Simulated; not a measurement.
Calculation log, LaTe (Fm-3m) (elastic constants by finite strains)

Method: r²SCAN, all-electron LAPW, scalar-relativistic.

The cell comes from a PAW relaxation under the same functional.

Launched as:

```sh
dft run input.yaml --threads 1 --pin off --max-ram 2560MiB --backend cpu --events-out ev --progress --plain --runs-dir out
```

input.yaml:

```yaml
crystal:
  lattice:
    - [0.0, 3.24845468944, 3.24845468944]
    - [3.24845468944, 0.0, 3.24845468944]
    - [3.24845468944, 3.24845468944, 0.0]
  atoms:
    - { symbol: La, position: [0.0, 0.0, 0.0] }
    - { symbol: Te, position: [0.5, 0.5, 0.5] }
kpoints:
  mp_grid: { grid: [14, 14, 14] }
scf:
  occupations: { method: fermi_dirac, width: 0.1 }
hamiltonian:
  xc: r2scan
  pseudopotentials: { kind: all_electron, lapw: { basis_error: 0.001 } }
elastic:
  mode: relaxed_ion
  stencil: two_point
  amplitude: 0.003
```

The program printed:

```
Warning: RAYON_NUM_THREADS=1 ignored (pool sized by the plan → 1); use --threads N
LAPW: plane waves up to 6.706 Å⁻¹, error target 1.0e-3 eV per atom; small_component_spin mean_spin; Te in spheres of 1.601 Å, 24 of its electrons in bands, Dirac shells []; La in spheres of 1.550 Å, 29 of its electrons in bands, ...
Engine: dft, aarch64-unknown-linux-gnu
Pseudopotentials: kind: all_electron
Pseudopotential: La, LAPW, valence charge 29, lapw/all_electron/scalar/gaussian/La, Koelling and Harmon's equation, gaussian nucleus
Pseudopotential: Te, LAPW, valence charge 24, lapw/all_electron/scalar/gaussian/Te, Koelling and Harmon's equation, gaussian nucleus
Functional definition: r2SCAN
  parameter k0 = 0.174
  parameter k1 = 0.065
  parameter a1 = 4.9479
  exchange = r2scan_x(k0 = k0, k1 = k1, a1 = a1)
  correlation = r2scan_c
Crystal: 2 atoms, lattice volume = 68.558 Å³
Basis set: ecut = 171.3428583864279 eV, 339 PW (Γ), exchange–correlation at level 3
Bands: 32, of which v1, the nominal top of the filled ones, is band 27 counted from 1 (26 counted from 0)
Symmetry: 48 space group operations
Space group: Fm-3m (ITA 225), of the structure as read, at distance tolerance 4.1e-5 Å
k-points: 104 of 2744
Non-local potential: La, projectors of the file, none
Non-local potential: Te, projectors of the file, none
Initial density: superposition of atomic densities (chi_scale 0.1, normalization cell, long waves kept (reshape's long-wave potential 0.00 eV rms))
Initial wavefunctions: plane waves of lowest kinetic energy (no species holds an atomic orbital)
Functional: x = r2scan, c = r2scan; τ floored in thin density (d = 2e-4 eV/Å³)
iter 1 solved again at ethr=3.03e-4 eV; its pass at ethr=1.00e-1 eV (dr2=1.61e-1 eV) is discarded
SCF iter   1: F=—  HF=-416050.060519 eV  |F-HF|=—  |Δ(HF+E_count)|=         —  Δρ=1.01e-2  dr2=1.61e-1  dr2_τ=2.38e-3  ethr=3.03e-4  ⟨swp⟩=2.9  Hψ=21572  notcnv=0
[... 115 lines left out ...]
--- Forces (eV/Å), atoms counted from 1 ---
  atom   1  La    -0.00000000     0.00000000     0.00000000
  atom   2  Te     0.00000000    -0.00000000     0.00000000
  max |Σ_I F_I| component: 2.22e-31 eV/Å
--- Stress (GPa, compression-positive) ---
        0.024341      -0.000000      -0.000000
       -0.000000       0.024341       0.000000
       -0.000000       0.000000       0.024341
  P = ⅓ Tr σ = 0.0243 GPa (0.243 kbar)
--- Elastic constants: 2 strain directions × 2 members + reference (group order 48) ---
  dense FFT box of the reference and of every strained cell: 20×20×20
  strains applied: 11, 23; error gains: componentwise 1.00 (the most a stress slope's error grows in a printed constant), spectral 1.73 (1 for all six strains in a standard setting)
  C = ∂σ_k/∂η_j (tension-positive GPa; Voigt order 11 22 33 23 13 12):
       144.249     14.033     14.033      0.000     -0.000     -0.000
        14.033    144.249     14.033     -0.000      0.000      0.000
        14.033     14.033    144.249      0.000      0.000      0.000
         0.000      0.000      0.000     10.178     -0.000      0.000
         0.000     -0.000      0.000     -0.000     10.178      0.000
        -0.000      0.000      0.000     -0.000     -0.000     10.178
  reference stress σ⁰ (GPa):     -0.024     -0.024     -0.024     -0.000      0.000      0.000
  no Pulay correction (none for the plane-wave cutoff is built on LAPW): the batch's stresses and constants are at fixed plane waves
  C* (energy form; C + prestress term) asymmetry max|C*_kj − C*_jk| = 5.329e-15 GPa — a small one proves nothing (zero by symmetry where the batch's group is 432, −43m or m−3m); a large one is finite-difference/SCF noise where ...
  moduli (Voigt/Reuss/Hill, GPa): K = 57.44/57.44/57.44   G = 32.15/15.36/23.76   E = 62.63   ν = 0.318
  mechanically stable: yes (min eigenvalue of sym C = 10.18 GPa)
  where every solve meets its electron count the energy-path curvature estimates C_jj along a normal strain and C_jj − ¼(σ⁰_aa + σ⁰_bb) along a shear (ab), closely only under elastic.basis: deformed
  strain η (Voigt 11):  stress-route row diagonal C_11 = 144.25 GPa, energy-path curvature d²(F+E_count)/dδ²/Ω₀ = 144.24 GPa
         δ    σ_11 (GPa)             F (eV)   n_scf  n_hpsi   n_pw
    -3.000e-3      -0.4655     -416050.2074351      10  313773    359   relax 0 steps, max|allowed force component| 3.94e-31 eV/Å
     3.000e-3       0.4000     -416050.2075048      10  313727    359   relax 0 steps, max|allowed force component| 2.17e-30 eV/Å
  strain η (Voigt 23):  stress-route row diagonal C_44 = 10.18 GPa, energy-path curvature d²(F+E_count)/dδ²/Ω₀ = 10.19 GPa
         δ    σ_23 (GPa)             F (eV)   n_scf  n_hpsi   n_pw
    -3.000e-3      -0.0305     -416050.2077281       9  519163    359   relax 0 steps, max|allowed force component| 5.13e-30 eV/Å
     3.000e-3       0.0305     -416050.2077281       9  519260    359   relax 0 steps, max|allowed force component| 3.55e-30 eV/Å
```

The run converged.

Elastic constants:

Elastic constants of a crystal by Kohn-Sham DFT: slopes of the stress over finite engineering strains of the given cell, Voigt indices, Cartesian axes as in the input.

- Pressure at rest: 0.024 GPa
- Least elastic eigenvalue: 10.18 GPa
- Elastically stable: yes

| index | elastic (GPa) |
| --- | --- |
| 11 | 144.2 |
| 12 | 14.03 |
| 44 | 10.18 |

**Elastic moduli**

Hill averages of a grain aggregate, Debye temperature from the mean sound speed over directions.

| Item | Value |
| --- | --- |
| Bulk modulus | 57.44 GPa |
| Shear modulus | 23.76 GPa |
| Young modulus | 62.63 GPa |
| Poisson ratio | 0.3183 |
| Bulk over shear modulus | 2.418 |
| Elastic anisotropy index | 5.464 |
| Least young modulus | 28.83 GPa |
| Largest young modulus | 141.8 GPa |
| Longitudinal sound speed | 3716 m/s |
| Transverse sound speed | 1918 m/s |
| Elastic debye temperature | 177.7 K |
| Linear compressibility (x, y, z) | 5.803, 5.803, 5.803 1/TPa |
| Zener ratio | 0.1563 |
| Cauchy pressure | 3.85 GPa |

### Strained cells

Stress of each strained cell less that at rest, tension positive.

```tsv
strain component	strain	stress xx (GPa)	stress yy (GPa)	stress zz (GPa)	stress yz (GPa)	stress xz (GPa)	stress xy (GPa)	relaxation steps
xx	-0.003	-0.4412	-0.0422	-0.0422	0	0	0	0
xx	0.003	0.4243	0.042	0.042	0	0	0	0
yz	-0.003	0.0001	-0.0001	-0.0001	-0.0305	0	0	0
yz	0.003	0.0001	-0.0001	-0.0001	0.0305	0	0	0
```

Known limits: responses of metals move with mesh and smearing; the softest shear constant rests on one k mesh, and a soft shear can herald a distortion on cooling.

Time and hardware: 15 min on 1 thread of Arm Neoverse N1, with other jobs on the host, peak memory 1.6 GiB.
